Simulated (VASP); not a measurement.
# NaBi in VASP: convergence with SIGMA

The system is NaBi.

```
Bi Na
1.0
     3.40520    0.00000    0.00000
     0.00000    3.40520    0.00000
     0.00000    0.00000    4.86714
Bi Na
1 1
Direct
  0.00000 0.00000 0.00000
  0.50000 0.50000 0.50000
```

The cell is a database's computed one.

* Program: VASP 6.6.1
* Task: single point
* Functional: r2SCAN
* Potentials or basis: VASP PAW PBE potentials, release 64 (Bi, Na)
* Cutoff: 500 eV
* k mesh: 8 × 8 × 6
* Occupations: fermi-dirac, width 0.3 eV
* Spin: no spin polarisation

These are the settings of the first run; the series varies SIGMA, with any setting tied to it.

Hardware: 1 thread of Intel(R) Xeon(R) 6975P-C (Granite Rapids) (shared host).

```csv
SIGMA,"energy less the tightest run, at zero smearing (meV/atom)",pressure (GPa),SCF cycles,CPU time (s),peak memory (GiB)
0.3 eV,-1.98,0.12,21,66,0.2
0.2 eV,-1.55,-0.10,21,64,0.19
0.15 eV,-1.33,-0.19,21,65,0.2
0.1 eV,-0.93,-0.26,22,66,0.19
0.05 eV,-0.39,-0.29,21,66,0.19
0.02 eV,-0.13,-0.28,21,66,0.19
0.01 eV,0.00,-0.27,21,65,0.2
```

Against the tightest run, the energy stays within 1 meV/atom from 0.1 eV on; the pressure stays within 0.1 GPa from 0.15 eV on. Narrower smearing needs a denser k mesh, so at a fixed mesh the narrowest width isn't the most accurate. The tightest run that finished is the yardstick and may itself not be fully converged.

Caveat, for the tightest run too: the PAW data sets were made with another functional, which shifts forces and pressure a little.
